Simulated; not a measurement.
Density of states of CuSe₂ (Pnnm, a = 5.038 Å, b = 6.178 Å, c = 3.770 Å, α = 90.00°, β = 90.00°, γ = 90.00°), in states per eV and primitive cell, averaged over bins of 0.3 eV. Theory: DFT r2SCAN, scalar-relativistic, plane waves, PAW.

Plane waves to 500 eV, a k mesh through Γ of 8×6×10 on the computed 6-atom cell and Gaussian smearing (0.10 eV); no spin polarisation.

The cell is relaxed at this level. The states (both spins) are summed by tetrahedra on a 12×9×15 mesh at the self-consistent density. Energies are bin centres; the table starts no lower than −8 eV and ends at 6 eV, or lower where the solved bands end.

It is a metal at this level.

```
E − E_F (eV) total Se 4p Cu 3d Cu 4s Se 4s
       -6.60   1.84   1.55   0.08   0.18   0.03
       -6.30   5.70   4.71   0.28   0.57   0.10
       -6.00   4.00   3.21   0.28   0.36   0.12
       -5.70   2.83   2.21   0.27   0.22   0.10
       -5.40   3.35   2.58   0.37   0.24   0.14
       -5.10   3.07   2.29   0.47   0.13   0.14
       -4.80   3.34   2.41   0.67   0.11   0.12
       -4.50   4.30   2.94   1.13   0.10   0.10
       -4.20   6.63   4.00   2.41   0.10   0.07
       -3.90   7.58   3.89   3.46   0.10   0.07
       -3.60   7.20   3.20   3.68   0.16   0.08
       -3.30   6.53   2.97   3.29   0.10   0.09
       -3.00   9.10   2.61   6.26   0.07   0.08
       -2.70  26.62   2.02  24.27   0.11   0.10
       -2.40   8.69   2.07   6.39   0.07   0.07
       -2.10   3.37   1.52   1.71   0.03   0.05
       -1.80   2.56   1.25   1.16   0.02   0.09
       -1.50   4.09   1.62   2.16   0.05   0.21
       -1.20   4.27   2.06   1.91   0.05   0.18
       -0.90   3.50   1.94   1.33   0.05   0.11
       -0.60   3.46   2.10   1.19   0.03   0.06
       -0.30   3.25   2.13   0.97   0.03   0.05
        0.00   2.93   2.02   0.78   0.02   0.04
        0.30   2.40   1.72   0.58   0.01   0.03
        0.60   2.09   1.55   0.48   0.01   0.02
        0.90   0.64   0.49   0.14   0.00   0.00
        1.20   0.08   0.06   0.00   0.01   0.01
        1.50   0.99   0.73   0.03   0.07   0.10
        1.80   3.09   2.48   0.08   0.09   0.20
        2.10   4.63   3.81   0.14   0.10   0.26
        2.40   4.21   3.59   0.12   0.06   0.21
        2.70   0.33   0.29   0.00   0.00   0.02
        3.00   0.01   0.00   0.00   0.00   0.00
        3.30   0.00   0.00   0.00   0.00   0.00
        3.60   0.13   0.02   0.00   0.06   0.01
        3.90   1.09   0.24   0.00   0.54   0.05
        4.20   1.55   0.32   0.01   0.69   0.07
        4.50   2.46   0.52   0.01   1.04   0.12
        4.80   3.13   0.73   0.01   1.33   0.13
        5.10   2.38   0.56   0.01   0.98   0.07
        5.40   1.97   0.39   0.00   0.69   0.03
        5.70   2.08   0.28   0.00   0.46   0.02
```

The columns after the total are the Löwdin projections on the occupied valence shells of the potentials. The rest of the total lies in shells that are empty in the free atom, which aren't projected, and between the atoms.

A ferromagnetic start lost its moments in a first run, so spin was left out; other magnetic orders weren't tried.

Cost: 1 run of about 6.6 core-minutes, on Arm Neoverse V1 (shared hosts).